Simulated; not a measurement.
A first try at a scan of one input key of AlGaP₂, space group P-4m2, using the DFT code, driven from Python.

Input file `POSCAR`:
```text
AlGaP2
1.0
   3.86549234    0.00000000    0.00000000
   0.00000000    3.86549234    0.00000000
   0.00000000    0.00000000    5.45560781
Al Ga P
1 1 2
Direct
   0.50000000    0.50000000    0.50000000
   0.00000000    0.00000000    0.00000000
   0.00000000    0.50000000    0.25039120
   0.50000000    0.00000000    0.74960880
```

`run_edit.py`
```python
import logging
import sys

import dft as az
from ase.io import read
from tabulate import tabulate

logging.basicConfig(stream=sys.stdout, format='[%(levelname)s] %(message)s')
log = logging.getLogger('dft_job')
log.setLevel(logging.INFO)


def main() -> None:
    atoms = read('POSCAR', format='vasp')
    xtal = az.Crystal.from_ase(atoms)

    calc = (
        xtal.calculation()
        .functional('pbesol')
        .basis(420)
        .kmesh(6, 6, 4)
        .occupations(az.OccupationsMethod.FIXED)
        .band_table()
    )
    typed = calc.input()
    rows = []
    for value in [0.1, 0.3, 0.6]:
        edited = typed.set(az.key.scf.mixing.beta, value)
        report = az.Session.from_dict(edited).plan().execute().report
        rows.append((value, report['free_energy_ev'], report['n_iterations'], len(report['eigenvalues_ev'][0]) if 'eigenvalues_ev' in report else 0))
    print(tabulate(rows, headers=['beta', 'F eV', 'iterations', 'bands listed'], floatfmt='.4f', tablefmt='pipe'))
    print(edited.to_yaml())


if __name__ == '__main__':
    main()
```

```console
$ python run_edit.py
Traceback (most recent call last):
  File "run_edit.py", line 36, in <module>
    main()
    ~~~~^^
  File "run_edit.py", line 21, in main
    .kmesh(6, 6, 4)
     ^^^^^
AttributeError: 'Calculation' object has no attribute 'kmesh'
$ echo $?
1
```

Find the fault and give the corrected script.

The fault: the chain has no step of that name. The change:

```diff
--- before
+++ after
@@ -20,3 +20,3 @@
         .basis(420)
-        .kmesh(6, 6, 4)
+        .kpoints(6, 6, 4)
         .occupations(az.OccupationsMethod.FIXED)
```

The mended script runs so:

```console
$ python run_edit.py
|   beta |       F eV |   iterations |   bands listed |
|-------:|-----------:|-------------:|---------------:|
| 0.1000 | -5749.7676 |            8 |             17 |
| 0.3000 | -5749.7676 |            7 |             17 |
| 0.6000 | -5749.7676 |            7 |             17 |
crystal:
  lattice:
    - [3.86549234, 0.0, 0.0]
    - [0.0, 3.86549234, 0.0]
    - [0.0, 0.0, 5.45560781]
  atoms:
    - { symbol: Al, position: [0.5, 0.5, 0.5] }
    - { symbol: Ga, position: [0.0, 0.0, 0.0] }
    - { symbol: P, position: [0.0, 0.5, 0.2503912] }
    - { symbol: P, position: [0.5, 0.0, 0.7496088000000001] }
basis:
  ecutwfc: 420.0
kpoints:
  mp_grid:
    grid: [6, 6, 4]
hamiltonian:
  xc: pbesol
scf:
  occupations:
    method: fixed
  mixing:
    beta: 0.6
output:
  eigenvalues: true
```

What to keep in mind:
- Absolute energies stand on the zero of these potentials, so only differences at equal settings mean something. A total without «per atom» is that of the whole cell that was run.
- This cell is a computed structure, which may not be the phase found in nature.
- It ran for 13 s on 1 thread of Arm Neoverse V2, on a shared host, peak memory 0.47 GiB.
